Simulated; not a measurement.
CuPd:

```
Pd Cu
1.0
     1.35458    0.78207    4.21895
    -1.35458    0.78207    4.21895
     0.00000   -1.56413    4.21895
Pd Cu
1 1
Direct
  0.50000 0.50000 0.50000
  0.00000 0.00000 0.00000
```

The cell comes from a database or a generator and needn't be the stable form of this composition.

```yaml
Program: an electronic-structure code
Task: single point
Functional: PBEsol
Potentials_or_basis: all-electron LAPW, scalar-relativistic
Cutoff: 286 eV (chosen from the basis error)
Basis_error_allowed: 0.001 eV/atom
k_mesh: 11 × 11 × 11
Occupations: fermi-dirac, width 0.05 eV
Spin: no spin polarisation
```

On this cell: pressure -4.0 GPa; largest force under 0.003 eV/Å; band gap on the k mesh none (metal or under the smearing width).

The same run follows on a disturbed copy (atoms moved at random, drawn with an rms of 0.05 Å):

```
Pd Cu
1.0
     1.35458    0.78207    4.21895
    -1.35458    0.78207    4.21895
     0.00000   -1.56413    4.21895
Pd Cu
1 1
Direct
  0.48155 0.52129 0.49373
  0.01085 0.99249 0.99344
```

**Question.** What does the disturbed cell give?

**Answer.** The energy (extrapolated to zero smearing) moves by +3.0 meV/atom; pressure -3.9 GPa; largest force 0.153 eV/Å; band gap on the k mesh none (metal or under the smearing width).

Forces on the atoms (eV/Å):
```
Pd   0.153  0.002  0.008
Cu  -0.153 -0.002 -0.008
```

Stress tensor (GPa, compression positive):
```
-4.37  0.00  0.00
 0.00 -4.33 -0.19
 0.00 -0.19 -3.02
```

Time and hardware: of two timed runs behind this (PBEsol single point; inputs of 2 atoms), the shorter took 42 s of wall time and the longer 5.5 min, on one thread of AMD EPYC 7R43 (Zen 3). Launch command: `dft run input.yaml --threads 1 --pin off --max-ram 3072MiB --backend cpu --events-out ev --progress --plain --runs-dir out`. The hosts were shared, and the program was a development build.
